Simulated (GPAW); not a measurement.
# Cr (P6_3/mmc) in GPAW: notebook, part 2 of 2

GPAW 26.7.0. The steps go on from the part before.

### Step 3. Relaxation of cell and atoms, PBEsol, collinear spin, ferromagnetic start, target pressure 2 GPa, at which the enthalpy is minimised

Input file run.py:

```python
from ase import Atoms
from ase.filters import FrechetCellFilter
from ase.io import write
from ase.optimize import BFGS
from ase.units import GPa
from gpaw import GPAW, PW, setup_paths

setup_paths.insert(0, '.')

atoms = Atoms(['Cr', 'Cr'],
              cell=[[2.714, 0.0, 0.0],
                    [-1.357, 2.3503929459, 0.0],
                    [0.0, 0.0, 4.41]],
              scaled_positions=[[0.6666666667, 0.3333333333, 0.75],
                                [0.3333333333, 0.6666666667, 0.25]],
              pbc=True)
atoms.set_initial_magnetic_moments([3.0, 3.0])

calc = GPAW(mode=PW(600),
            xc='PBEsol',
            kpts={'size': (8, 8, 5), 'gamma': True},
            occupations={'name': 'fermi-dirac', 'width': 0.05},
            nbands=17,
            convergence={'density': 1e-05, 'forces': 0.0001},
            maxiter=150,
            txt='gpaw.txt')
atoms.calc = calc
opt = BFGS(FrechetCellFilter(atoms, scalar_pressure=2 * GPa), trajectory='relax.traj', logfile='-')
done = opt.run(fmax=0.02, steps=60)
calc.write('gs.gpw')
write('result.traj', atoms)
print('Converged:', done)
print('Cell:', atoms.cell.cellpar().round(4))
print('Volume:', round(atoms.get_volume(), 4))
print(atoms.get_scaled_positions().round(5))
```

Potentials or basis: PAW data sets generated in the run's folder for this functional, pw.

Started as:

```sh
gpaw-setup -f PBEsol Cr
OMP_NUM_THREADS=1 python run.py
```

gpaw.txt:

```text
__  _  _
 | _ |_)|_||  |
 |__||  | ||/\| - 26.7.0

Input parameters:
  mode=PW(ecut=600.0),
  convergence={'density': 1e-05, 'forces': 0.0001},
  kpts=MonkhorstPack(size=(8, 8, 5), gamma=True),
  maxiter=150,
  nbands=17,
  occupations=Occupations(name='fermi-dirac', width=0.05),
  xc=XC(name='PBEsol')

Diagonalizing LCAO Hamiltonian
Converting LCAO to pw mode

          Cr

        Cr

Atoms  # Å, Bohr magnetons
|   | symbol |         x |        y |        z |    initial magnetic moments |
|---|--------|-----------|----------|----------|-----------------------------|
| 0 |     Cr |  1.357000 | 0.783464 | 3.307500 | ( 0.0000,  0.0000,  3.0000) |
| 1 |     Cr | -0.000000 | 1.566929 | 1.102500 | ( 0.0000,  0.0000,  3.0000) |
[... 199 lines left out ...]
No gap
No difference between direct/indirect transitions

Stress tensor  # eV/Ang^3
|         x |         y |        z |
|-----------|-----------|----------|
|  0.202680 | -0.000000 | 0.000000 |
| -0.000000 |  0.202680 | 0.000000 |
|  0.000000 |  0.000000 | 0.185752 |

Forces  # eV/Ang
|        x |        y |        z |
|----------|----------|----------|
| -0.00000 | -0.00000 | -0.00000 |  # Cr   0
|  0.00000 | -0.00000 |  0.00000 |  # Cr   1
[... 213 lines left out ...]
No gap
No difference between direct/indirect transitions

Stress tensor  # eV/Ang^3
|        x |         y |         z |
|----------|-----------|-----------|
| 0.180537 |  0.000000 |  0.000000 |
| 0.000000 |  0.180537 | -0.000000 |
| 0.000000 | -0.000000 |  0.129918 |

Forces  # eV/Ang
|        x |       y |        z |
|----------|---------|----------|
|  0.00000 | 0.00000 |  0.00000 |  # Cr   0
| -0.00000 | 0.00000 | -0.00000 |  # Cr   1
[... 232 lines left out ...]
Atoms  # Å, Bohr magnetons
|   | symbol |         x |        y |        z |    initial magnetic moments |
|---|--------|-----------|----------|----------|-----------------------------|
| 0 |     Cr |  1.260367 | 0.727673 | 3.134847 | ( 0.0000,  0.0000, -0.0000) |
| 1 |     Cr | -0.000000 | 1.455347 | 1.044949 | ( 0.0000,  0.0000, -0.0000) |
[... 414 lines left out ...]
No gap
No difference between direct/indirect transitions

Stress tensor  # eV/Ang^3
|        x |         y |         z |
|----------|-----------|-----------|
| 0.014714 |  0.000000 |  0.000000 |
| 0.000000 |  0.014714 | -0.000000 |
| 0.000000 | -0.000000 | -0.065233 |

Forces  # eV/Ang
|        x |       y |        z |
|----------|---------|----------|
|  0.00000 | 0.00000 |  0.00000 |  # Cr   0
| -0.00000 | 0.00000 | -0.00000 |  # Cr   1
[... 7 lines left out ...]
Atoms  # Å, Bohr magnetons
|   | symbol |         x |        y |        z |    initial magnetic moments |
|---|--------|-----------|----------|----------|-----------------------------|
| 0 |     Cr |  1.236615 | 0.713960 | 3.156884 | ( 0.0000,  0.0000, -0.0000) |
| 1 |     Cr | -0.000000 | 1.427920 | 1.052295 | ( 0.0000,  0.0000, -0.0000) |

Unit cell  # Å
| periodic |         x |        y |         z |  lengths |     angles |
|----------|-----------|----------|-----------|----------|------------|
|      yes |  2.473230 | 0.000000 | -0.000000 | 2.473230 |  90.000000 |
|      yes | -1.236615 | 2.141880 |  0.000000 | 2.473230 |  90.000000 |
|      yes |  0.000000 | 0.000000 |  4.209179 | 4.209179 | 120.000000 |

Number of symmetries: 12
Symmetry operations  # r_c * U_cc + t_c -> r_c
|    | kind |            matrix            |
|----|------|------------------------------|
|  0 |  σ   |  1, 1, 0,  0,-1, 0,  0, 0, 1 |
|  1 |  S6  |  1, 1, 0, -1, 0, 0,  0, 0,-1 |
|  2 |  E   |  1, 0, 0,  0, 1, 0,  0, 0, 1 |
|  3 |  C2  |  1, 0, 0, -1,-1, 0,  0, 0,-1 |
|  4 |  C2  |  0, 1, 0,  1, 0, 0,  0, 0,-1 |
|  5 |  C3  |  0, 1, 0, -1,-1, 0,  0, 0, 1 |
|  6 |  S6  |  0,-1, 0,  1, 1, 0,  0, 0,-1 |
|  7 |  σ   |  0,-1, 0, -1, 0, 0,  0, 0, 1 |
|  8 |  σ   | -1, 0, 0,  1, 1, 0,  0, 0, 1 |
[... 176 lines left out ...]
Stress tensor  # eV/Ang^3
|         x |         y |         z |
|-----------|-----------|-----------|
| -0.014883 |  0.000000 |  0.000000 |
|  0.000000 | -0.014883 |  0.000000 |
|  0.000000 |  0.000000 | -0.084904 |

Forces  # eV/Ang
|       x |        y |        z |
|---------|----------|----------|
| 0.00000 | -0.00000 | -0.00001 |  # Cr   0
| 0.00000 |  0.00000 |  0.00001 |  # Cr   1

Interpolating wave functions to new cell

          Cr

        Cr

Atoms  # Å, Bohr magnetons
|   | symbol |         x |        y |        z |    initial magnetic moments |
|---|--------|-----------|----------|----------|-----------------------------|
| 0 |     Cr |  1.219401 | 0.704022 | 3.218004 | ( 0.0000,  0.0000,  0.0000) |
| 1 |     Cr | -0.000000 | 1.408043 | 1.072668 | ( 0.0000,  0.0000,  0.0000) |

Unit cell  # Å
| periodic |         x |         y |        z |  lengths |     angles |
|----------|-----------|-----------|----------|----------|------------|
|      yes |  2.438802 | -0.000000 | 0.000000 | 2.438802 |  90.000000 |
|      yes | -1.219401 |  2.112065 | 0.000000 | 2.438802 |  90.000000 |
|      yes | -0.000000 |  0.000000 | 4.290672 | 4.290672 | 120.000000 |

Number of symmetries: 12
Symmetry operations  # r_c * U_cc + t_c -> r_c
|    | kind |            matrix            |
|----|------|------------------------------|
|  0 |  σ   |  1, 1, 0,  0,-1, 0,  0, 0, 1 |
|  1 |  S6  |  1, 1, 0, -1, 0, 0,  0, 0,-1 |
|  2 |  E   |  1, 0, 0,  0, 1, 0,  0, 0, 1 |
|  3 |  C2  |  1, 0, 0, -1,-1, 0,  0, 0,-1 |
|  4 |  C2  |  0, 1, 0,  1, 0, 0,  0, 0,-1 |
|  5 |  C3  |  0, 1, 0, -1,-1, 0,  0, 0, 1 |
|  6 |  S6  |  0,-1, 0,  1, 1, 0,  0, 0,-1 |
|  7 |  σ   |  0,-1, 0, -1, 0, 0,  0, 0, 1 |
|  8 |  σ   | -1, 0, 0,  1, 1, 0,  0, 0, 1 |
[... 851 lines left out ...]
Forces  # eV/Ang
|        x |        y |        z |
|----------|----------|----------|
|  0.00000 |  0.00000 |  0.00001 |  # Cr   0
| -0.00000 | -0.00000 | -0.00001 |  # Cr   1

# Writing to gs.gpw (mode='')
```

What came out:

```
Free energy                                            : -19.3705 eV
Relaxed volume                                         : 11.34 Å³/atom
Relaxed cell                                           : a = 2.446 Å, b = 2.446 Å, c = 4.377 Å, α = 90.00°, β = 90.00°, γ = 120.00°
Space group after relaxing (to 0.05 Å)                 : P6_3/mmc (No. 194)
Energy change on relaxing (the enthalpy is what falls) : -358.0 meV/atom
Ionic steps                                            : 10
Pressure after relaxing                                : 2.0 GPa
Band gap on the k mesh                                 : none (metal or under the smearing width)
Net moment                                             : 0.00 μB per cell
```

The path:
```
step  energy change (eV)  largest force (eV/Å)  pressure (GPa)  volume (Å³)
   1              0.0000                0.0000          -31.57        28.13
   2             -0.3014                0.0000          -26.22        26.41
   3             -0.4461                0.0000           32.37        20.60
   4             -0.6506                0.0000           -2.01        23.00
   5             -0.6588                0.0000            1.91        22.65
   6             -0.6723                0.0000            6.12        22.30
   7             -0.6907                0.0000            8.87        22.10
   8             -0.7057                0.0000            6.30        22.32
   9             -0.7162                0.0000            1.77        22.70
  10             -0.7160                0.0000            2.00        22.68
```

Final structure:
```
Cr
1.0
     2.44601    0.00000    0.00000
    -1.22300    2.11830    0.00000
     0.00000    0.00000    4.37675
Cr
2
Direct
  0.66667 0.33333 0.75000
  0.33333 0.66667 0.25000
```

Caveat: each step starts from the last one's moments, so a moment once lost doesn't come back; the starting moments collapsed, and a magnetic state may lie lower; the real-space grid changes only in steps as the cell moves; the volume moved by over 15 % at a fixed basis, so the end points are rough.
